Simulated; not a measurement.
CaAs2Pd2:

```
CELL_PARAMETERS angstrom
-2.15490 2.15490 5.11336
2.15490 -2.15490 5.11336
2.15490 2.15490 -5.11336
ATOMIC_POSITIONS crystal
Pd 0.25000 0.75000 0.50000
Pd 0.75000 0.25000 0.50000
As 0.62025 0.62025 0.00000
As 0.37975 0.37975 0.00000
Ca 0.00000 0.00000 0.00000
```

The cell is a database's computed one.

* Program: an electronic-structure code
* Task: relaxation of cell and atoms
* Functional: r2SCAN
* Dispersion: D3(BJ)
* Potentials or basis: built-in PAW
* Cutoff: 500 eV (not typed: the program's choice for these potentials)
* k mesh: 9 × 9 × 9
* Occupations: fermi-dirac, width 0.05 eV
* Spin: no spin polarisation

At the start: volume 19.00 Å³/atom.

Problem. How do energy, volume and symmetry change on relaxing?

Solution. It ends after 5 steps and the volume is 18.52 Å³/atom (-2.5 %); space group I4/mmm (No. 139, to 0.05 Å).

The path:
| step | energy change (eV) | largest force (eV/Å) | volume (Å³) |
| --- | --- | --- | --- |
| 1 | 0.0000 | 0.0607 | 94.98 |
| 2 | -0.0199 | 0.1191 | 92.22 |
| 3 | -0.0209 | 0.0331 | 92.61 |
| 4 | -0.0210 | 0.0011 | 92.60 |
| 5 | -0.0193 | 0.0012 | 92.60 |

Final structure:
```xyz
5
Lattice="-2.1306 2.1306 5.0993 2.1306 -2.1306 5.0993 2.1306 2.1306 -5.0993" Properties=species:S:1:pos:R:3 pbc="T T T"
Pd    2.1306    0.0000    2.5496
Pd    0.0000    2.1306    2.5496
As    0.0000    0.0000    6.3097
As    0.0000    0.0000    3.8889
Ca    0.0000    0.0000    0.0000
```

Caveat: the plane-wave basis is chosen anew once the cell has moved, so the energies of steps on either side of that aren't comparable; pairwise dispersion overbinds metals, which lowers pressure and volume; the PAW data sets come from PBE, with cores solved anew for the run's functional, which leaves a small shift of forces and pressure; the dispersion damping was fitted for another functional or another form of the correction.

Cost: the r2SCAN+D3(BJ) cell relaxation behind this (5 atoms in its input) took 98 s of wall time on 2 threads of Arm Neoverse V2, with a peak memory of 1 GiB. Launch command: `dft run input.yaml --threads 2 --pin off --max-ram 5632MiB --backend cpu --events-out ev --progress --plain --runs-dir out`. The host was shared, and the program was a development build.
